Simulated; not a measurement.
# OsSb2 (Sb2Os-type): exact exchange against the cheap answer

The task here is to estimate one member of a computed series from the others.

Method: DFT at several levels, plane waves, PAW.

1 further run of the same task is left out (set aside as unsound or not needed). Runs told in other sessions of the task aren't counted.

### The structure to begin with

It takes space group Pnnm (No. 58, orthorhombic). Conventional cell: a = 5.960 Å, b = 6.689 Å, c = 3.196 Å, α = 90.00°, β = 90.00°, γ = 90.00°. Sb (site symmetry m) has 3 Os at 2.62 to 2.66 Å and 1 Sb at 2.87 Å in its first shell of neighbours. Os (site symmetry 2/m) is surrounded by 6 Sb at 2.62 to 2.66 Å.

As a file:

```
CELL_PARAMETERS angstrom
5.96027 0.00000 0.00000
0.00000 6.68855 0.00000
0.00000 0.00000 3.19608
ATOMIC_POSITIONS crystal
Sb 0.18003 0.35788 0.00000
Sb 0.81997 0.64212 0.00000
Sb 0.68003 0.14212 0.50000
Sb 0.31997 0.85788 0.50000
Os 0.00000 0.00000 0.00000
Os 0.50000 0.50000 0.50000
```

An earlier run on this cell at PBE gave 5.26 GPa at 21.236 Å³/atom (4×4×8 mesh), gap on the mesh 0.36 eV. The cell is compressed at this level.

The cell stays fixed from here on.

Levels to run, all on a 2×2×4 mesh: PBE; PBE0 form (fraction 1/ε∞); HSE06 form (fraction 0.5); HSE06 form (fraction 0.4); LC-ωPBE. Hardware: 4 threads of Arm Neoverse V2, shared host.

Set-up of the first run:

Input file input.yaml:

```yaml
crystal:
  lattice:
    - [5.9602736088, 0.0, 0.0]
    - [0.0, 6.6885463421, 0.0]
    - [0.0, 0.0, 3.1960840396]
  atoms:
    - { symbol: Sb, position: [0.1800294005, 0.357877368, 0.0] }
    - { symbol: Sb, position: [0.8199705995, 0.642122632, 0.0] }
    - { symbol: Sb, position: [0.6800294005, 0.142122632, 0.5] }
    - { symbol: Sb, position: [0.3199705995, 0.857877368, 0.5] }
    - { symbol: Os, position: [0.0, 0.0, 0.0] }
    - { symbol: Os, position: [0.5, 0.5, 0.5] }
basis:
  ecutwfc: 420
  ecutrho_ratio: 4
kpoints:
  mp_grid: { grid: [2, 2, 4] }
hamiltonian:
  xc: pbe
scf:
  occupations: { method: gaussian, width: 0.05 }
output:
  forces: true
  stress: true
  eigenvalues: true
  populations: true
  write_density: true
  write_potential: true
  elf: true
  volumetric_format: npy
```

Started as:

```
> dft run input.yaml --threads 4 --pin off --max-ram 8192MiB --backend cpu --events-out ev --progress --plain --runs-dir out
```

Steps of the session up to this table: PBE; PBE0 form (fraction 1/ε∞); HSE06 form (fraction 0.5); HSE06 form (fraction 0.4); LC-ωPBE.

One of the session's tables, all rows but one given; the rest of the session is left out.

It belongs to the step «The sweep». 

```
                    level  gap on the mesh (eV)
                      PBE                  0.34
PBE0 form (fraction 1/ε∞)                  0.55
HSE06 form (fraction 0.5)                  1.54
HSE06 form (fraction 0.4)                     ?
                  LC-ωPBE                  5.08
```

Estimate the missing values for HSE06 form (fraction 0.4).

**Answer.** gap on the mesh (eV): 1.25. In the column «gap on the mesh (eV)» it lies between PBE0 form (fraction 1/ε∞) (0.55) and HSE06 form (fraction 0.5) (1.54).

Against 0.34 eV at PBE, the runs with exact exchange give 0.55 (PBE0 form (fraction 1/ε∞)) to 5.08 eV (LC-ωPBE). Gaps are over this coarse mesh alone, and total energies of different levels can't be compared. The program warned that the SCF threshold is loose for the stress of this hybrid run.

To keep in mind: Warnings in the runs' records: stress scf threshold loose, stress exchange threshold loose.

Cost: 6 timed runs behind this (inputs of 6 atoms) took 1.7 s to 1.7 min of wall time each (median 33 s), on 4 threads of Arm Neoverse V2. Of these: PBE single point, 1.7 s; PBE fixed-volume relaxation, 18 s; LC-wPBE single point, 39 s. Each time covers all that its run computed. The machines were shared with other jobs. The program was a development build.
